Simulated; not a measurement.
Several inputs for NaTaO3

Cell: a computed structure from the Materials Project (it need not be an observed phase), taken as it stands.

```xyz
20
Lattice="0.0000 5.2488 5.2488 5.2488 0.0000 5.2488 5.2488 5.2488 0.0000" Properties=species:S:1:pos:R:3 pbc="T T T"
Na    6.5610    3.9366    3.9366
Na    6.5610    6.5610    6.5610
Na    3.9366    3.9366    6.5610
Na    3.9366    6.5610    3.9366
Ta    1.3122    1.3122    1.3122
Ta    1.3122    3.9366    3.9366
Ta    3.9366    3.9366    1.3122
Ta    3.9366    1.3122    3.9366
O     2.0459    5.2488    5.2488
O     2.6244    4.6703    2.6244
O     2.6244    2.6244    4.6703
O     2.6244    2.6244    0.5785
O     2.6244    0.5785    2.6244
O     8.4517    5.2488    5.2488
O     4.6703    2.6244    2.6244
O     5.2488    2.0459    5.2488
O     5.2488    5.2488    8.4517
O     5.2488    5.2488    2.0459
O     5.2488    8.4517    5.2488
O     0.5785    2.6244    2.6244
```

Atom numbers follow the list; atoms alike are taken as one site, whose name carries the number of the first.

Reference run. Computed with an electronic-structure code: DFT, PBE, plane waves and PAW, scalar-relativistic, 420 eV cutoff, Γ-centred 4×4×4 k-points, Fermi–Dirac smearing 0.02 eV.

It gives V_zz (10²¹ V/m²) Ta 10.91 (η 0.00), Na 2.29 (η 0.00), O -1.24 (η 0.11). Each of these runs changes the input as listed (caps on SCF iterations aside):

A. basis.ecutrho_ratio: not typed → 9
B. crystal.symmetry: not typed → {detect: false}; basis.ecutwfc: not typed → 18.4 Ry

Problem. How does each run end, and how far do the gradients move?

Solution. 

```csv
run,Ta V_zz (η),Na V_zz (η),O V_zz (η),"largest change of a gradient tensor, all atoms",note
A,10.91 (0.00),2.30 (0.00),-1.25 (0.11),0.00,converged
B,11.04 (0.00),2.30 (0.00),-1.02 (0.08),0.22,converged; cutoff below the recommended one
```

Run B moves them most, on O (V_zz from -1.24 to -1.02).

In run B the shift comes from basis.ecutwfc: the other keys steer the path to self-consistency or leave the density as it is.

On the reference run: Without spin–orbit coupling the gradients at and beside Ta can be off by some per cent, at some sites by more. With these PAW files V_zz is typically within 2 to 3 % of all-electron values, but misses above 10 % occur on Ta.

Timing: 3 timed runs behind this (inputs of 20 atoms) needed 21 to 64 s of wall time each, on one thread of Arm Neoverse V2. Launch command: `dft run input.yaml --threads 1 --pin off --max-ram 2560MiB --backend cpu --events-out ev --progress --plain --runs-dir out`. The hosts were shared with other jobs. The program was a development build.
